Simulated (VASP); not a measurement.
# AlP in VASP: a series of runs

The runs below take AlP through single point, with PBE.

All numbers are computed with VASP 6.6.1; they aren't measurements. Logs are shortened: lines on timing, memory, paths and dates and some standing lists are left out, and cuts for length are marked.

**Experimental background.**

From a printed reference work, data compilation, for a bulk crystal of AlP at 4.2 K: band gap 2.505 eV (indirect).

How close the calculation comes is told below.

## Step 1: The cell of the first run

Symmetry: F-43m, No. 216, cubic system. Conventional cell: a = 5.654 Å, b = 5.654 Å, c = 5.654 Å, α = 90.00°, β = 90.00°, γ = 90.00°. Al (site symmetry -43m) has 4 P at 2.45 Å within 3.2 Å. P (site symmetry -43m) has 4 Al at 2.45 Å within 3.2 Å.

## Step 2: Single point, PBE (strained)

INCAR reads:

```
ALGO     = Normal         # electronic algorithm
EDIFF    = 1E-6           # SCF threshold, eV
ENCUT    = 500            # plane-wave cutoff, eV
GGA      = PE             # functional
GGA_COMPAT= False        
ISIF     = 2              # what is computed and relaxed
ISMEAR   = 0              # smearing method
LASPH    = True           # aspherical terms in the spheres
LCHARG   = False          # write CHGCAR
LREAL    = False          # projectors in reciprocal space
LWAVE    = False          # write WAVECAR
NBANDS   = 11             # bands
NELM     = 120            # most SCF steps
PREC     = Accurate       # precision mode
SIGMA    = 0.02           # smearing width, eV
```

KPOINTS reads:

```
k-points
0
Gamma
  8 8 8
```

POSCAR reads:

```
AlP
1.0
    0.0000000000      2.8271884050      2.8271884050
    2.8271884050      0.0000000000      2.8271884050
    2.8271884050      2.8271884050      0.0000000000
Al P
1 1
Direct
    0.0000000000      0.0000000000      0.0000000000
    0.7500000000      0.7500000000      0.7500000000
```

Potentials or basis: VASP PAW PBE potentials, release 64 (Al, P).

Run with:

```sh
cat potpaw_PBE.64/Al/POTCAR potpaw_PBE.64/P/POTCAR > POTCAR
mpirun -np 1 vasp_std > vasp.out
```

OUTCAR:

```text
EDIFF = 1E-6
   ENCUT = 500
   GGA = PE
   ISIF = 2
   ISMEAR = 0
   LASPH = True
   LREAL = False
   NELM = 120
   PREC = Accurate

 ion  position               nearest neighbor table
   1  0.000  0.000  0.000-   2 2.45   2 2.45   2 2.45   2 2.45
   2  0.750  0.750  0.750-   1 2.45   1 2.45   1 2.45   1 2.45

  LATTYP: Found a face centered cubic cell.
 ALAT       =     5.6543768100

  Lattice vectors:

 A1 = (   0.0000000000,   2.8271884050,   2.8271884050)
 A2 = (   2.8271884050,   0.0000000000,   2.8271884050)
 A3 = (   2.8271884050,   2.8271884050,   0.0000000000)

Analysis of symmetry for initial positions (statically):
=====================================================================
 Subroutine PRICEL returns:
 Original cell was already a primitive cell.

 Routine SETGRP: Setting up the symmetry group for a
 face centered cubic supercell.

 Subroutine GETGRP returns: Found 24 space group operations
 (whereof 24 operations were pure point group operations)
 out of a pool of 48 trial point group operations.

The static configuration has the point symmetry T_d .

Analysis of symmetry for dynamics (positions and initial velocities):
=====================================================================
 Subroutine PRICEL returns:
 Original cell was already a primitive cell.

 Routine SETGRP: Setting up the symmetry group for a
 face centered cubic supercell.

 Subroutine GETGRP returns: Found 24 space group operations
 (whereof 24 operations were pure point group operations)
 out of a pool of 48 trial point group operations.

The dynamic configuration has the point symmetry T_d .

 Subroutine INISYM returns: Found 24 space group operations
 (whereof 24 operations are pure point group operations),
 and found     1 'primitive' translations

----------------------------------------------------------------------------------------

                                     Primitive cell

  volume of cell :      45.1954

  direct lattice vectors                    reciprocal lattice vectors
     0.000000000  2.827188405  2.827188405    -0.176854149  0.176854149  0.176854149
     2.827188405  0.000000000  2.827188405     0.176854149 -0.176854149  0.176854149
     2.827188405  2.827188405  0.000000000     0.176854149  0.176854149 -0.176854149

  length of vectors
     3.998248186  3.998248186  3.998248186     0.306320372  0.306320372  0.306320372

  position of ions in fractional coordinates (direct lattice)
     0.000000000  0.000000000  0.000000000
     0.750000000  0.750000000  0.750000000

  ion indices of the primitive-cell ions
   primitive index   ion index
                 1           1
                 2           2

----------------------------------------------------------------------------------------

 KPOINTS: k-points

Automatic generation of k-mesh.
 Grid dimensions read from file:
 generate k-points for:    8    8    8

 Generating k-lattice:

  Cartesian coordinates                     Fractional coordinates (reciprocal lattice)
    -0.022106769  0.022106769  0.022106769     0.125000000  0.000000000  0.000000000
     0.022106769 -0.022106769  0.022106769     0.000000000  0.125000000  0.000000000
     0.022106769  0.022106769 -0.022106769     0.000000000  0.000000000  0.125000000

  Length of vectors
     0.038290046  0.038290046  0.038290046

  Shift w.r.t. Gamma in fractional coordinates (k-lattice)
     0.000000000  0.000000000  0.000000000

 Subroutine IBZKPT returns following result:
 ===========================================

 Found     29 irreducible k-points:

 Following reciprocal coordinates:
            Coordinates               Weight
  0.000000  0.000000  0.000000      1.000000
  0.125000  0.000000  0.000000      8.000000
  0.250000  0.000000  0.000000      8.000000
  0.375000  0.000000  0.000000      8.000000
  0.500000  0.000000  0.000000      4.000000
  0.125000  0.125000  0.000000      6.000000
[... 16 lines left out ...]
  0.500000  0.250000  0.125000     48.000000
 -0.375000  0.250000  0.125000     24.000000
 [... further k-points ...]
   k-points           NKPTS =     29   k-points in BZ     NKDIM =     29   number of bands    NBANDS=     11
   number of dos      NEDOS =    301   number of ions     NIONS =      2
   total plane-waves  NPLWV =  27000
   dimension x,y,z NGX =    30 NGY =   30 NGZ =   30
   dimension x,y,z NGXF=    60 NGYF=   60 NGZF=   60
   ions per type =               1   1
   NGX,Y,Z   is equivalent  to a cutoff of  12.47, 12.47, 12.47 a.u.
   NGXF,Y,Z  is equivalent  to a cutoff of  24.95, 24.95, 24.95 a.u.
 SYSTEM =  unknown system
   PREC   = accura    normal or accurate (medium, high low for compatibility)
   ISTART =      0    job   : 0-new  1-cont  2-samecut
   ICHARG =      2    charge: 1-file 2-atom 10-const
   ISPIN  =      1    spin polarized calculation?
   LNONCOLLINEAR =      F non collinear calculations
   LSORBIT =      F    spin-orbit coupling
   LASPH  =      T    aspherical Exc in radial PAW
   ENCUT  =  500.0 eV  36.75 Ry    6.06 a.u.   7.29  7.29  7.29*2*pi/ulx,y,z
   NELM   =    120;   NELMIN=  2; NELMDL= -5     # of ELM steps
   EDIFF  = 0.1E-05   stopping-criterion for ELM
   LREAL  =      F    real-space projection
   EDIFFG = 0.1E-04   stopping-criterion for IOM
   NSW    =      0    number of steps for IOM
   IBRION =     -1    ionic relax: 0-MD 1-quasi-New 2-CG
   NFREE  =      0    steps in history (QN), initial steepest desc. (CG)
   ISIF   =      2    stress and relaxation
   ISYM   =      2    0-nonsym 1-usesym 2-fastsym
   POTIM  = 0.5000    time-step for ionic-motion
   TEBEG  =    0.0;   TEEND  =   0.0 temperature during run
   PSTRESS=    0.0 pullay stress
   NELECT =       8.0000    total number of electrons
   NUPDOWN=      -1.0000    fix difference up-down
   EMIN   =  10.00;   EMAX   =-10.00  energy-range for DOS
   EFERMI =   0.00;   METHOD = LEGACY
   ISMEAR =     0;   SIGMA  =   0.02  broadening in eV -4-tet -1-fermi 0-gaus
   EFERMI_NEDOS =   21; number of points for ismear=-14 and -15
   IALGO  =     38    algorithm
   IMIX   =      4    mixing-type and parameters
     AMIX     =   0.40;   BMIX     =  1.00
     AMIX_MAG =   1.60;   BMIX_MAG =  1.00
  volume/ion in A,a.u.               =      22.60       152.50
  Fermi-wavevector in a.u.,A,eV,Ry     =   0.919193  1.737023 11.495779  0.844916
  Thomas-Fermi vector in A             =   2.044359
   LORBIT       =      0    0 simple, 1 ext, 2 COOP (PROOUT), +10 PAW based schemes
   GGA     = PE    functional components
   LHFCALC =     F    Hartree Fock is set to
   AEXX    =    0.0000 exact exchange contribution
   IVDW    =     0    specifies the selected vdW correction
   LEPSILON=     F    determine dielectric tensor
   LRPA    =     F    only Hartree local field effects (RPA)
 non-spin polarized calculation
 Gauss-broadening in eV      SIGMA  =   0.02
  energy-cutoff  :      500.00
  volume of cell :       45.20
 maximum number of plane-waves:      1174
 NGX is ok and might be reduce to    30
   NGX = 15   NGY = 15   NGZ = 15

 number of electron       8.0000000 magnetization

 Free energy of the ion-electron system (eV)
  ---------------------------------------------------
  ext. energy  EPLUGINS =         0.00000000
  ---------------------------------------------------
  free energy    TOTEN  =       -10.31215017 eV

  energy without entropy =      -10.31215017  energy(sigma->0) =      -10.31215017

 E-fermi :   3.7514     XC(G=0):  -8.8066

 val. band max:        3.6652971054   @ k =   0.0000   0.0000   0.0000
 cond. band min:       5.4329273563   @ k =   0.5000   0.5000   0.0000
 fundamental gap:      1.7676302509
 Fermi energy:         3.7514347823

 k-point     1 :       0.0000    0.0000    0.0000
  band No.  band energies     occupation
      1      -7.2707      2.00000
      2       3.6653      2.00000
      3       3.6653      2.00000
      4       3.6653      2.00000
      5       6.0940      0.00000
      6       8.0756      0.00000
      7       8.0756      0.00000
      8       8.0756      0.00000
      9      12.3744      0.00000
     10      12.3744      0.00000
     11      13.2563      0.00000

 k-point     2 :       0.1250    0.0000    0.0000
  band No.  band energies     occupation
      1      -7.1186      2.00000
      2       2.4635      2.00000
      3       3.5313      2.00000
      4       3.5313      2.00000
      5       6.7171      0.00000
      6       8.3320      0.00000
      7       8.3320      0.00000
      8       8.3907      0.00000
      9      11.9237      0.00000
     10      11.9237      0.00000
     11      13.9274      0.00000

 k-point     3 :       0.2500    0.0000    0.0000
  band No.  band energies     occupation
      1      -6.6948      2.00000
      2       0.6650      2.00000
      3       3.2617      2.00000
      4       3.2617      2.00000
      5       6.5533      0.00000
      6       8.6513      0.00000
      7       8.6513      0.00000
      8       9.9554      0.00000
      9      11.8694      0.00000
     10      11.8694      0.00000
     11      13.6379      0.00000

 k-point     4 :       0.3750    0.0000    0.0000
  band No.  band energies     occupation
      1      -6.1400      2.00000
      2      -0.8050      2.00000
      3       3.0430      2.00000
      4       3.0430      2.00000
      5       6.2165      0.00000
      6       8.5496      0.00000
      7       8.5496      0.00000
      8      11.3622      0.00000
      9      13.0996      0.00000
     10      13.0996      0.00000
     11      13.6506      0.00000
[... 239 lines left out ...]
 k-point    22 :       0.3750    0.2500    0.1250
  band No.  band energies     occupation
      1      -6.3387      2.00000
      2       0.3078      2.00000
      3       1.9738      2.00000
      4       2.8367      2.00000
      5       7.4037      0.00000
      6       8.0402      0.00000
      7       9.0211      0.00000
      8      10.1202      0.00000
      9      11.6306      0.00000
     10      13.9661      0.00000
     11      15.8151      0.00000

 k-point    23 :       0.5000    0.2500    0.1250
  band No.  band energies     occupation
      1      -5.8363      2.00000
      2      -0.6667      2.00000
      3       1.4444      2.00000
      4       2.5024      2.00000
      5       7.4573      0.00000
      6       8.2516      0.00000
      7       9.4166      0.00000
      8      10.4582      0.00000
      9      12.6744      0.00000
     10      14.3992      0.00000
     11      15.9271      0.00000

 k-point    24 :      -0.3750    0.2500    0.1250
  band No.  band energies     occupation
      1      -5.5718      2.00000
      2      -1.1378      2.00000
      3       1.3074      2.00000
      4       2.3401      2.00000
      5       7.4319      0.00000
      6       8.0652      0.00000
      7      10.1850      0.00000
      8      11.0278      0.00000
      9      12.1905      0.00000
     10      14.6601      0.00000
     11      15.6956      0.00000

 [... further k-points ...]
[... 5 lines left out ...]
  --------------------------------------------------------------------------------------
  -------------------------------------------------------------------------------------
  Total       -1.5776208     -1.5776208     -1.5776208      0.0000000      0.0000000      0.0000000
  in kB      -55.9266679    -55.9266679    -55.9266679      0.0000000      0.0000000      0.0000000
  external PRESSURE =     -55.9266679 kB  Pullay stress =       0.0000000 kB

 VOLUME and BASIS-vectors are now :
 -----------------------------------------------------------------------------
  energy-cutoff  :      500.00
  volume of cell :       45.20
      direct lattice vectors                 reciprocal lattice vectors
     0.000000000  2.827188405  2.827188405    -0.176854149  0.176854149  0.176854149
     2.827188405  0.000000000  2.827188405     0.176854149 -0.176854149  0.176854149
     2.827188405  2.827188405  0.000000000     0.176854149  0.176854149 -0.176854149

 POSITION                                       TOTAL-FORCE (eV/Angst)
 -----------------------------------------------------------------------------------
      0.00000      0.00000      0.00000        -0.000000     -0.000000     -0.000000
      4.24078      4.24078      4.24078         0.000000      0.000000      0.000000
 -----------------------------------------------------------------------------------
    total drift:                                0.000000      0.000000      0.000000

  FREE ENERGIE OF THE ION-ELECTRON SYSTEM (eV)
  ---------------------------------------------------
  free  energy   TOTEN  =       -10.3121501688 eV

  energy  without entropy=      -10.3121501688  energy(sigma->0) =      -10.31215017
```

Run time: 24 s. Hardware: 1 thread of Intel Xeon 8259CL, shared host; peak memory 0.16 GiB.

Results:

* Free energy: -10.3122 eV
* Pressure: -5.6 GPa
* Band gap on the k mesh: 1.77 eV, indirect (least direct gap 2.43 eV)

Caveat: the cell differs from its parent crystal (strained). A k mesh can miss the band edges.

(Continued in part 2 of 3.)
